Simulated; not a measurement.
**What DFT gives for Li2CO3**

```yaml
crystal:
  lattice:
    - [4.23047, 2.51648, 0.00000]
    - [4.23047, -2.51648, 0.00000]
    - [2.63414, 0.00000, -5.69298]
  atoms:
    - { symbol: Li, position: [0.64490, 0.74810, 0.16560] }
    - { symbol: Li, position: [0.25190, 0.35510, 0.33440] }
    - { symbol: Li, position: [0.35510, 0.25190, 0.83440] }
    - { symbol: Li, position: [0.74810, 0.64490, 0.66560] }
    - { symbol: C, position: [0.06570, 0.93430, 0.75000] }
    - { symbol: C, position: [0.93430, 0.06570, 0.25000] }
    - { symbol: O, position: [0.32130, 0.67870, 0.75000] }
    - { symbol: O, position: [0.67870, 0.32130, 0.25000] }
    - { symbol: O, position: [0.08240, 0.20940, 0.68730] }
    - { symbol: O, position: [0.79060, 0.91760, 0.81270] }
    - { symbol: O, position: [0.91760, 0.79060, 0.31270] }
    - { symbol: O, position: [0.20940, 0.08240, 0.18730] }
```

Level: r2SCAN, no spin polarisation; 500 eV; 5×5×4 Γ-centred mesh; fermi-dirac occupations (width 0.1 eV); the program, fixed geometry.

Q: Which element gives electrons and which takes them?

A: Bader charges in e: Li +0.91, C +2.33, O -1.38. In the mean C gives up most and O takes most.

Q: Which orbitals make up the band edges?

A: Within 0.7 eV of the edges, the states project mainly on O p (98 %) below the gap and on C p (49 %) and O p (36 %) above it.

Q: Metal or insulator? Give the gap.

A: The gap is 5.78 eV, indirect (the least direct gap found is 5.90 eV).

Q: What is the formation energy?

A: -2.02 eV an atom against the elements' usual phases (free molecules for gases, crystals otherwise, with no correction for O₂ or N₂), so it is bound against them; other compounds may still compete. Relaxing would lower it.

Q: Which atom feels the largest force, and which way?

A: The largest is on O7 (and as large on other atoms): 0.63 eV/Å, components (0.00, -0.63, 0.00). It makes 0° with the line to a nearest neighbour, C5 at 1.29 Å, pointing towards it.

Origin: a database entry at a rescaled volume.

Timing: the run behind this (12 atoms in its input) took 1.9 min of wall time on one thread (processor not recorded). The program was a development build.
